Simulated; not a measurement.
Crystal: VRu.

```
Ru V
1.0
     2.99000    0.00000    0.00000
     0.00000    2.99000    0.00000
     0.00000    0.00000    2.99000
Ru V
1 1
Direct
  0.00000 0.00000 0.00000
  0.50000 0.50000 0.50000
```

Base run:

* Program: an electronic-structure code
* Functional: PBEsol
* Potentials or basis: all-electron LAPW, scalar-relativistic
* Cutoff: 280 eV
* Density cutoff: 1121 eV
* Basis error allowed: 0.001 eV/atom
* k mesh: 9 × 9 × 9
* Occupations: fermi-dirac, width 0.05 eV
* Spin: collinear spin, ferromagnetic start
* Starting moments: [1.0, 2.0] μB

Its results: pressure -4.7 GPa; net moment 0.41 μB per cell; site moments Ru -0.01; V +0.39 μB.

Q: The run is repeated on the same cell with these changes: functional from PBEsol to r2SCAN. What comes out?

A: Pressure 1.8 GPa; net moment 0.80 μB per cell; site moments Ru -0.21; V +0.96 μB.

Not every run made on this cell is shown here.

Wall time of the runs with 2 atoms in the input: PBEsol single point, 17 s; r2SCAN band structure, 47 s. They ran on 2 threads of Arm Neoverse V1. This isn't a like-for-like benchmark. The hosts were shared, and the program was a development build.
